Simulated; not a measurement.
## CrBr2 under changes of volume

One of the cells (29.557 Å³/atom); the others are scaled copies at fixed shape and fractional positions:

```
Br Cr
1.0
     3.74467   -1.83106    0.00000
     3.74467    1.83106    0.00000
    -0.72685    0.00000    6.46595
Br Cr
2 1
Direct
  0.35423 0.35423 0.76677
  0.64577 0.64577 0.23323
  0.00000 0.00000 0.00000
```

The cell is a database's computed one.

```yaml
Program: an electronic-structure code
Functional: PBE
Potentials_or_basis: all-electron LAPW, scalar-relativistic
Cutoff: 272 eV (chosen from the basis error)
Basis_error_allowed: 0.001 eV/atom
k_mesh: 8 × 8 × 4
Occupations: fermi-dirac, width 0.05 eV
Spin: collinear spin, ferromagnetic start
Starting_moments: "[0.0, 0.0, 3.0] μB"
```

| volume (Å³/atom) | energy over the lowest point (meV/atom) | pressure (GPa) | largest force (eV/Å) |
| --- | --- | --- | --- |
| 27.783 | ? | ? | ? |
| 28.374 | 4.11 | 1.4 | 0.150 |
| 28.966 | 0.55 | 0.5 | 0.013 |
| 29.557 | 0.00 | -0.2 | 0.138 |
| 30.148 | 2.14 | -0.9 | 0.264 |
| 30.739 | 6.69 | -1.5 | 0.381 |
| 31.330 | 13.39 | -2.1 | 0.489 |

Problem. What does the run at 27.783 Å³/atom give?

Solution. Energy over the lowest point 11.06 meV/atom; pressure 2.4 GPa; largest force 0.313 eV/Å.

Worked out: A Birch-Murnaghan fit of order 3 (a polynomial in V^(-2/3)) to the other rows has its minimum at 29.37 Å³/atom with B0 = V·E''(V) = 37 GPa and B' = 4.5 at fixed shape and positions, which overstates the stiffness. It gives 11.03 meV/atom at 27.783 Å³/atom, against the run's 11.06, and -dE/dV = 2.4 GPa, against 2.4.

Energies are extrapolated to zero smearing.

Caveats: this functional lacks dispersion, which binds the layers, so the pressure and a relaxed spacing across them are unreliable.

Run times: 7 timed runs behind this (PBE single point; inputs of 3 atoms) took 29 to 32 s of wall time each (median 30 s), on 4 threads of Arm Neoverse V2. Launch command: `dft run input.yaml --threads 4 --pin off --max-ram 12288MiB --backend cpu --events-out ev --progress --plain --runs-dir out`. The hosts were shared, and the program was a development build.
